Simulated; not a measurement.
A run of the program is set up as follows.

Contents of input.yaml:

```yaml
crystal:
  lattice:
    - [4.1170085867, 0.0, 0.0]
    - [0.0, 4.1170085867, 0.0]
    - [0.0, 0.0, 4.1170085867]
  atoms:
    - { symbol: Ti, position: [0.002516, 0.498973, 0.481743] }
    - { symbol: Ti, position: [0.491994, 0.502715, -0.004849] }
    - { symbol: Ti, position: [0.494908, -0.006089, 0.497012] }
    - { symbol: Al, position: [-0.008031, -0.000671, 0.005096] }
    - { symbol: "N", position: [0.507329, 0.50734, 0.503507] }
hamiltonian:
  xc: pbe
  pseudopotentials: { kind: paw }
kpoints:
  mp_grid: { grid: [7, 7, 7] }
scf:
  occupations: { method: fermi_dirac, width: 0.05 }
output:
  forces: true
  stress: true
  eigenvalues: true
```

Potentials or basis: built-in PAW.

Run with:

```console
$ dft run input.yaml --threads 2 --pin off --max-ram 5120MiB --backend cpu --events-out ev --progress --plain --runs-dir out
```

**Question.** Estimate the pressure.

**Answer.** 1.5 GPa.

**Question.** Estimate the largest force.

**Answer.** 1.133 eV/Å.

Forces in eV/Å, atoms in the order of the input:
```
Ti   0.012 -0.067  0.435
Ti   0.088 -0.249  0.408
Ti  -0.060  1.088 -0.314
Al   0.218  0.091 -0.226
N   -0.259 -0.862 -0.304
```

A run of the PBE single point behind this (5 atoms in its input) needed 18 s of wall time on 2 threads of Arm Neoverse V1, with a peak memory of 0.51 GiB. The host was shared with other jobs. The program was a development build.
